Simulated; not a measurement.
Predict the output of the script below (unnamed code through its Python package).

Script `robust_bn.py`:
```python
import dft as az


def main() -> None:
    cell = (
        az.Lattice.from_parameters(4.880089, 2.591464, 4.292049, alpha=90.0, beta=90.0, gamma=90.0)
        .atom("B", [0.659587, 0.75, 0.092904])
        .atom("B", [0.840413, 0.25, 0.592904])
        .atom("B", [0.159587, 0.75, 0.407096])
        .atom("B", [0.340413, 0.25, 0.907096])
        .atom("N", [0.82113, 0.75, 0.393514])
        .atom("N", [0.17887, 0.25, 0.606486])
        .atom("N", [0.67887, 0.25, 0.893514])
        .atom("N", [0.32113, 0.75, 0.106486])
    )

    job = cell.calculation().functional("r2scan").kpoints(length=14).occupations(az.OccupationsMethod.FIXED)

    token = az.CancelToken()


    def watch(event):
        if event["event"] == "scf_iter":
            row = event["data"]
            print(f"iteration {row['iter']:2d}  Harris-Foulkes {row['harris_foulkes_ev']:.5f} eV  residual {row['dr2_ev']:.2e} eV")
            if row["dr2_ev"] < 1e-3:
                token.cancel()


    try:
        job.session().plan().execute(on_event=watch, cancel=token)
        print("finished before the stop was seen")
    except az.CancelledError:
        print("stopped by the token")


if __name__ == "__main__":
    main()
```

```console
$ python robust_bn.py
DeckWarning: basis.ecutwfc = 500 eV, auto-derived from the records' recommended cutoffs: set by B (their level for a meta-GGA)
iteration  1  Harris-Foulkes -2173.91195 eV  residual 5.19e-02 eV
iteration  2  Harris-Foulkes -2174.26211 eV  residual 7.90e-03 eV
iteration  3  Harris-Foulkes -2174.26346 eV  residual 4.70e-04 eV
stopped by the token
```
(Warnings from the package without file and line.)

Absolute energies stand on the zero of these potentials, so only differences at equal settings mean something. A total without «per atom» is that of the cell as typed. The structure comes from a database of computed cells and needn't be a stable or known phase. Run time: 1.5 s on 1 thread of Arm Neoverse V2, with other jobs on the host, peak memory 0.39 GiB.

(Lines on the test bed's own set-up are left out of the output.)
